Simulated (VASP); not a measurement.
# Ca3SnO (Pm-3m) in VASP: a series of runs

Aim: see how the results for Ca3SnO move with the level of theory and the settings. Levels: PW91+D4, AM05, vdW-DF-cx. Tasks: density of states, band structure, electric field gradients.

Program: VASP 6.6.1. These are calculated values, not measurements. Logs are shortened: lines on timing, memory, paths and dates and some standing lists are left out, and cuts for length are marked.

## (1) The crystal as given

The structure is cubic, space group Pm-3m (No. 221). Conventional cell: a = 4.834 Å, b = 4.834 Å, c = 4.834 Å, α = 90.00°, β = 90.00°, γ = 90.00°. Sn (site symmetry m-3m) is surrounded by 12 Ca at 3.42 Å. Around Ca (site symmetry 4/mmm) lie 2 O at 2.42 Å. O (site symmetry m-3m) is surrounded by 6 Ca at 2.42 Å.

## (2) Density of states, PW91+D4

run.py reads:

```python
from ase.calculators.vasp import Vasp
from ase.dft.dos import DOS
from ase.io import read

atoms = read('Ca3SnO.xyz')
calc = Vasp(
    directory='calc',
    pp='PBE',
    setups='recommended',
    prec='Accurate',
    encut=520,
    ediff=1e-06,
    ismear=-5,
    sigma=0.05,
    lreal=False,
    lasph=True,
    nelm=80,
    algo='Fast',
    isif=2,
    lwave=False,
    lcharg=False,
    gga='91',
    ivdw=13,
    vdw_s6=1.0,
    vdw_s8=0.77283111,
    vdw_a1=0.39581542,
    vdw_a2=4.93405761,
    lorbit=11,
    kpts=[3, 3, 3],
    gamma=True,
)
atoms.calc = calc

print('energy (eV):', atoms.get_potential_energy())
print('free energy (eV):', atoms.get_potential_energy(force_consistent=True))
print('forces (eV/A):')
print(atoms.get_forces())
print('stress (eV/A^3, Voigt):', atoms.get_stress())
print('Fermi level (eV):', calc.get_fermi_level())
dos = DOS(calc, width=0.1, window=(-10, 10), npts=201)
print('E - E_F (eV), DOS (1/eV)')
for e, g in zip(dos.get_energies(), dos.get_dos()):
    print(f'{e:8.3f} {g:10.4f}')
```

Ca3SnO.xyz reads:

```xyz
5
Lattice="4.8340000000 0.0000000000 0.0000000000 0.0000000000 4.8340000000 0.0000000000 0.0000000000 0.0000000000 4.8340000000" Properties=species:S:1:pos:R:3 pbc="T T T"
Sn     0.0000000000      0.0000000000      0.0000000000
Ca     2.4170000000      2.4170000000      0.0000000000
Ca     2.4170000000      0.0000000000      2.4170000000
Ca     0.0000000000      2.4170000000      2.4170000000
O      2.4170000000      2.4170000000      2.4170000000
```

Potentials or basis: VASP PAW PBE potentials, release 64 (Sn_d, Ca_sv, O).

Command:

```bash
$ python run.py
```

Log:

```text
energy (eV): -23.58727448
free energy (eV): -23.58727448
forces (eV/A):
[[0. 0. 0.]
 [0. 0. 0.]
 [0. 0. 0.]
 [0. 0. 0.]
 [0. 0. 0.]]
stress (eV/A^3, Voigt): [ 0.00687577  0.00687577  0.00687577  0.          0.         -0.        ]
Fermi level (eV): 5.15249998
E - E_F (eV), DOS (1/eV)
 -10.000     0.0000
  -9.900     0.0000
  -9.800     0.0000
  -9.700     0.0000
  -9.600     0.0000
  -9.500     0.0000
[... 193 lines left out ...]
   9.900     0.0000
  10.000     0.0000
```

Run time: 33 s. Hardware: 1 thread of Intel Xeon Platinum 8488C (Sapphire Rapids), shared host; peak memory 0.2 GiB.

These settings aren't checked as converged (typed here: k = 3 × 3 × 3): the numbers below hold their error.

Results:

```yaml
Free_energy: -23.5873 eV
Pressure: -1.1 GPa
Band_gap_on_the_k_mesh: none (metal or under the smearing width)
Valence_electrons_inside_the_program's_atomic_spheres: Sn 12.38; Ca 8.18; O 4.98
Dispersion_energy_per_atom: -0.147 eV
```

Caveat: the k mesh is coarse (spacing up to 0.43 Å⁻¹), so the values aren't converged; the PAW data sets were made with another functional, which shifts forces and pressure a little; pairwise dispersion overbinds metals, which lowers pressure and volume; tetrahedron occupations give inexact forces and stress in metals.

## (3) Band structure, AM05

run.py reads:

```python
from ase.calculators.vasp import Vasp
from ase.dft.bandgap import bandgap
from ase.io import read

atoms = read('Ca3SnO.cif')
calc = Vasp(
    directory='calc',
    xc='am05',
    pp='PBE',
    setups='minimal',
    prec='Accurate',
    encut=500,
    ediff=1e-07,
    ismear=0,
    sigma=0.05,
    lreal='Auto',
    lasph=True,
    nelm=80,
    algo='Fast',
    isif=2,
    lwave=False,
    lcharg=True,
    kpts=[6, 6, 6],
    gamma=True,
    nbands=25,
)
atoms.calc = calc

print('energy (eV):', atoms.get_potential_energy())
print('free energy (eV):', atoms.get_potential_energy(force_consistent=True))
efermi = calc.get_fermi_level()
print('Fermi level (eV):', efermi)
path = atoms.cell.bandpath(npoints=60, eps=1e-4)
print('path:', path.path)
calc.set(kpts=path.kpts, reciprocal=True, icharg=11, isym=0, lcharg=False)
calc.calculate(atoms)
print('gap on the path (eV):', bandgap(calc, efermi=efermi)[0])
print('direct gap on the path (eV):', bandgap(calc, efermi=efermi, direct=True)[0])
```

Ca3SnO.cif reads:

```cif
data_Ca3SnO
_cell_length_a 4.83400000
_cell_length_b 4.83400000
_cell_length_c 4.83400000
_cell_angle_alpha 90.00000000
_cell_angle_beta 90.00000000
_cell_angle_gamma 90.00000000
_space_group_name_H-M_alt 'P1'
_space_group_name_Hall 'P 1'
_space_group_IT_number 1
loop_
_space_group_symop_operation_xyz
'x,y,z'
loop_
_atom_site_label
_atom_site_type_symbol
_atom_site_symmetry_multiplicity
_atom_site_Wyckoff_symbol
_atom_site_fract_x
_atom_site_fract_y
_atom_site_fract_z
_atom_site_occupancy
Sn1 Sn 1 a 0.0000000000 0.0000000000 0.0000000000 1
Ca1 Ca 1 a 0.5000000000 0.5000000000 0.0000000000 1
Ca2 Ca 1 a 0.5000000000 0.0000000000 0.5000000000 1
Ca3 Ca 1 a 0.0000000000 0.5000000000 0.5000000000 1
O1 O 1 a 0.5000000000 0.5000000000 0.5000000000 1
```

Potentials or basis: VASP PAW PBE potentials, release 64 (Sn, Ca_pv, O).

Command:

```bash
$ python run.py
```

Wall time 5.2 min (1 thread of Intel Xeon Platinum 8488C (Sapphire Rapids), shared host); peak memory 0.26 GiB.

Results (log left out):

```yaml
Band_gap_along_the_path: none (metal or under the smearing width)
```

Levels at the corners of the path, in eV from the Fermi level:
| point | band 13 | band 14 | band 15 | band 16 | band 17 | band 18 | band 19 | band 20 | band 21 | band 22 |
| --- | --- | --- | --- | --- | --- | --- | --- | --- | --- | --- |
| Γ | -4.13 | -4.13 | -0.14 | -0.14 | 0.03 | 0.03 | 0.03 | 0.71 | 0.71 | 0.71 |
| X | -4.23 | -4.23 | -3.29 | -0.91 | -0.91 | 0.94 | 1.18 | 2.25 | 2.53 | 2.68 |
| M | -5.25 | -4.35 | -2.32 | -2.32 | -1.01 | 1.36 | 1.96 | 1.96 | 2.16 | 2.16 |
| Γ | -4.13 | -4.13 | -0.14 | -0.14 | 0.03 | 0.03 | 0.03 | 0.71 | 0.71 | 0.71 |
| R | -5.30 | -5.30 | -1.68 | -1.68 | -1.68 | 0.91 | 0.91 | 0.91 | 2.61 | 2.61 |
| X | -4.23 | -4.23 | -3.29 | -0.91 | -0.91 | 0.94 | 1.18 | 2.25 | 2.53 | 2.68 |
| M | -5.25 | -4.35 | -2.32 | -2.32 | -1.01 | 1.36 | 1.96 | 1.96 | 2.16 | 2.16 |
| R | -5.30 | -5.30 | -1.68 | -1.68 | -1.68 | 0.91 | 0.91 | 0.91 | 2.61 | 2.61 |

Caveat: the log is that of the step along the path at fixed density, whose energy, stress, charges and moments have no meaning; the PAW data sets were made with another functional, which shifts forces and pressure a little; spin-orbit coupling is left out, which moves the levels of the heavy elements.

## (4) Electric field gradients, vdW-DF-cx, spin-orbit coupling, no magnetisation

INCAR reads:

```
SYSTEM = Ca3SnO
PREC     = Accurate       ! precision mode
ENCUT    = 900            ! plane-wave cutoff, eV
EDIFF    = 1E-8           ! SCF threshold, eV
ISMEAR   = 0              ! smearing method
SIGMA    = 0.1            ! smearing width, eV
LREAL    = .FALSE.        ! projectors in reciprocal space
LASPH    = .TRUE.         ! aspherical terms in the spheres
NELM     = 60             ! most SCF steps
ALGO     = Normal         ! electronic algorithm
ISIF     = 2              ! what is computed and relaxed
LWAVE    = .FALSE.        ! write WAVECAR
LCHARG   = .FALSE.        ! write CHGCAR
MAGMOM   = 0 0 0 0 0 0 0 0 0 0 0 0 0 0 0 ! initial moments
LORBIT   = 11             ! projections on sites
LSORBIT  = .TRUE.         ! spin-orbit coupling
GGA_COMPAT= .FALSE.      
GGA      = CX             ! functional
LUSE_VDW = .TRUE.       
AGGAC    = 0.0          
LEFG     = .TRUE.       
ADDGRID  = .TRUE.
```

KPOINTS reads:

```
Automatic mesh
0
G
  5 5 5
  0 0 0
```

POSCAR reads:

```
Ca3SnO
1.0
    4.8340000000      0.0000000000      0.0000000000
    0.0000000000      4.8340000000      0.0000000000
    0.0000000000      0.0000000000      4.8340000000
Sn Ca O
1 3 1
Direct
    0.0000000000      0.0000000000      0.0000000000
    0.5000000000      0.5000000000      0.0000000000
    0.5000000000      0.0000000000      0.5000000000
    0.0000000000      0.5000000000      0.5000000000
    0.5000000000      0.5000000000      0.5000000000
```

Potentials or basis: VASP PAW PBE potentials, release 64 (Sn_d, Ca_sv, O_h).

Command:

```bash
$ cat potpaw_PBE.64/Sn_d/POTCAR potpaw_PBE.64/Ca_sv/POTCAR potpaw_PBE.64/O_h/POTCAR > POTCAR
$ mpirun -np 1 vasp_ncl > vasp.out
```

OUTCAR:

```text
SYSTEM = Ca3SnO
   PREC = Accurate
   ENCUT = 900
   EDIFF = 1E-8
   ISMEAR = 0
   LREAL = .FALSE.
   LASPH = .TRUE.
   NELM = 60
   ISIF = 2
   LORBIT = 11
   LSORBIT = .TRUE.
   GGA = CX

 ion  position               nearest neighbor table
   1  0.000  0.000  0.000-   2 3.42   3 3.42   4 3.42   3 3.42   4 3.42   2 3.42   4 3.42   4 3.42
                             2 3.42   3 3.42   3 3.42   2 3.42
   2  0.500  0.500  0.000-   1 3.42   1 3.42   1 3.42   1 3.42
   3  0.500  0.000  0.500-   1 3.42   1 3.42   1 3.42   1 3.42
   4  0.000  0.500  0.500-   1 3.42   1 3.42   1 3.42   1 3.42
   5  0.500  0.500  0.500-

  LATTYP: Found a simple cubic cell.
 ALAT       =     4.8340000000

  Lattice vectors:

 A1 = (   4.8340000000,   0.0000000000,   0.0000000000)
 A2 = (   0.0000000000,   4.8340000000,   0.0000000000)
 A3 = (   0.0000000000,   0.0000000000,   4.8340000000)

Analysis of symmetry for initial positions (statically):
=====================================================================
 Subroutine PRICEL returns:
 Original cell was already a primitive cell.

 Routine SETGRP: Setting up the symmetry group for a
 simple cubic supercell.

 Subroutine GETGRP returns: Found 48 space group operations
 (whereof 48 operations were pure point group operations)
 out of a pool of 48 trial point group operations.

The static configuration has the point symmetry O_h .

Analysis of symmetry for dynamics (positions and initial velocities):
=====================================================================
 Subroutine PRICEL returns:
 Original cell was already a primitive cell.

 Routine SETGRP: Setting up the symmetry group for a
 simple cubic supercell.

 Subroutine GETGRP returns: Found 48 space group operations
 (whereof 48 operations were pure point group operations)
 out of a pool of 48 trial point group operations.

The dynamic configuration has the point symmetry O_h .

Analysis of structural, dynamic, and magnetic symmetry:
=====================================================================
 Subroutine PRICEL returns:
 Original cell was already a primitive cell.

 Routine SETGRP: Setting up the symmetry group for a
 simple cubic supercell.

 Subroutine GETGRP returns: Found 48 space group operations
 (whereof 48 operations were pure point group operations)
 out of a pool of 48 trial point group operations.

The overall configuration has the point symmetry O_h .

 Subroutine INISYM returns: Found 48 space group operations
 (whereof 48 operations are pure point group operations),
[... 802 lines left out ...]
      0.00000      0.00000      0.00000         0.000000      0.000000      0.000000
      2.41700      2.41700      0.00000         0.000000      0.000000      0.000000
      2.41700      0.00000      2.41700         0.000000      0.000000      0.000000
      0.00000      2.41700      2.41700         0.000000      0.000000      0.000000
      2.41700      2.41700      2.41700         0.000000      0.000000      0.000000
 -----------------------------------------------------------------------------------
    total drift:                                0.000000     -0.000000     -0.000000

  FREE ENERGIE OF THE ION-ELECTRON SYSTEM (eV)
  ---------------------------------------------------
  free  energy   TOTEN  =       -11.5827478666 eV

  energy  without entropy=      -11.5820193779  energy(sigma->0) =      -11.58238362

Total vdW correction in eV:      9.0406322

 Electric field gradients (V/A^2)
---------------------------------------------------------------------
 ion       V_xx      V_yy      V_zz      V_xy      V_xz      V_yz
---------------------------------------------------------------------
   1       0.000     0.000     0.000    -0.000    -0.000     0.000
   2      15.952    15.952   -31.904    -0.000    -0.000    -0.000
   3      15.952   -31.904    15.952    -0.000     0.000     0.000
   4     -31.904    15.952    15.952    -0.000    -0.000    -0.000
   5      -0.000    -0.000     0.000    -0.000    -0.000     0.000
---------------------------------------------------------------------

 Electric field gradients after diagonalization (V/A^2)
 (convention: |V_zz| > |V_xx| > |V_yy|)
----------------------------------------------------------------------
 ion       V_xx      V_yy      V_zz     asymmetry (V_yy - V_xx)/ V_zz
----------------------------------------------------------------------
   1       0.000     0.000     0.000      -0.005
   2      15.952    15.952   -31.904       0.000
   3      15.952    15.952   -31.904       0.000
   4      15.952    15.952   -31.904       0.000
   5      -0.000    -0.000     0.000       0.094
----------------------------------------------------------------------

           NMR quadrupolar parameters

 Cq : quadrupolar parameter    Cq=e*Q*V_zz/h
 eta: asymmetry parameters     (V_yy - V_xx)/ V_zz
 Q  : nuclear electric quadrupole moment in mb (millibarn)
----------------------------------------------------------------------
 ion       Cq(MHz)       eta       Q (mb)
----------------------------------------------------------------------
   1       0.000      -0.005       1.000
   2      -0.077       0.000       1.000
   3      -0.077       0.000       1.000
   4      -0.077       0.000       1.000
   5       0.000       0.094       1.000
----------------------------------------------------------------------

 Spin-Orbit-Coupling matrix elements

 Ion:    1  E_soc:     -0.1147963
 l=   1
     0.0000000    -0.0127445    -0.0127445
    -0.0127445     0.0000000    -0.0127445
    -0.0127445    -0.0127445     0.0000000
 l=   2
     0.0000000    -0.0012812     0.0000000    -0.0012812    -0.0051070
    -0.0012812     0.0000000    -0.0038302    -0.0012812    -0.0012767
     0.0000000    -0.0038302     0.0000000    -0.0038302     0.0000000
    -0.0012812    -0.0012812    -0.0038302     0.0000000    -0.0012767
    -0.0051070    -0.0012767     0.0000000    -0.0012767     0.0000000
 l=   3
     0.0000000     0.0000000     0.0000000     0.0000000     0.0000000     0.0000000     0.0000000
     0.0000000     0.0000000     0.0000000     0.0000000     0.0000000     0.0000000     0.0000000
     0.0000000     0.0000000     0.0000000     0.0000000     0.0000000     0.0000000     0.0000000
     0.0000000     0.0000000     0.0000000     0.0000000     0.0000000     0.0000000     0.0000000
[... 69 lines left out ...]
 l=   2
     0.0000000     0.0000000     0.0000000     0.0000000     0.0000000
     0.0000000     0.0000000     0.0000000     0.0000000     0.0000000
     0.0000000     0.0000000     0.0000000     0.0000000     0.0000000
     0.0000000     0.0000000     0.0000000     0.0000000     0.0000000
     0.0000000     0.0000000     0.0000000     0.0000000     0.0000000
 l=   3
     0.0000000     0.0000000     0.0000000     0.0000000     0.0000000     0.0000000     0.0000000
     0.0000000     0.0000000     0.0000000     0.0000000     0.0000000     0.0000000     0.0000000
     0.0000000     0.0000000     0.0000000     0.0000000     0.0000000     0.0000000     0.0000000
     0.0000000     0.0000000     0.0000000     0.0000000     0.0000000     0.0000000     0.0000000
     0.0000000     0.0000000     0.0000000     0.0000000     0.0000000     0.0000000     0.0000000
     0.0000000     0.0000000     0.0000000     0.0000000     0.0000000     0.0000000     0.0000000
     0.0000000     0.0000000     0.0000000     0.0000000     0.0000000     0.0000000     0.0000000

 total charge

# of ion       s       p       d       tot
------------------------------------------
    1        1.109   1.359   9.914  12.382
    2        2.046   5.854   0.276   8.176
    3        2.046   5.854   0.276   8.176
    4        2.046   5.854   0.276   8.176
    5        1.032   2.297   0.000   3.329
--------------------------------------------------
tot          8.280  21.218  10.741  40.239

 magnetization (x)

# of ion       s       p       d       tot
------------------------------------------
    1        0.000  -0.000  -0.000   0.000
    2        0.000   0.000   0.000   0.000
    3        0.000   0.000  -0.000   0.000
    4       -0.000   0.000   0.000  -0.000
    5       -0.000   0.000   0.000  -0.000
--------------------------------------------------
tot          0.000  -0.000   0.000   0.000

 magnetization (y)

# of ion       s       p       d       tot
------------------------------------------
    1        0.000   0.000  -0.000   0.000
    2        0.000   0.000  -0.000   0.000
    3       -0.000   0.000  -0.000  -0.000
    4        0.000   0.000   0.000   0.000
    5       -0.000  -0.000   0.000  -0.000
--------------------------------------------------
tot          0.000  -0.000  -0.000  -0.000

 magnetization (z)

# of ion       s       p       d       tot
------------------------------------------
    1        0.000   0.000   0.000   0.000
    2       -0.000  -0.000  -0.000  -0.000
    3        0.000   0.000   0.000   0.000
    4        0.000   0.000   0.000   0.000
    5        0.000   0.000   0.000   0.000
--------------------------------------------------
tot         -0.000   0.000   0.000   0.000
```

Run time: 14 min. Hardware: 1 thread of Intel Xeon Platinum 8488C (Sapphire Rapids), shared host; peak memory 1.8 GiB.

Results:

| Quantity | Value |
| --- | --- |
| Free energy | -11.5827 eV |
| Pressure | -1.7 GPa |
| Valence electrons inside the program's atomic spheres | Sn 12.38; Ca 8.18; O 3.33 |

Electric field gradients, principal values (V/Å²):
```
atom     Vxx     Vyy      Vzz
1 Sn   0.000   0.000    0.000
2 Ca  15.952  15.952  -31.904
3 Ca  15.952  15.952  -31.904
4 Ca  15.952  15.952  -31.904
 5 O   0.000   0.000    0.000
```

Caveat: the cutoff is under 1.25 times the usual one of these potentials, so pressure, stress and relaxed cells hold a basis-set (Pulay) error; the PAW data sets were made with another functional, which shifts forces and pressure a little.
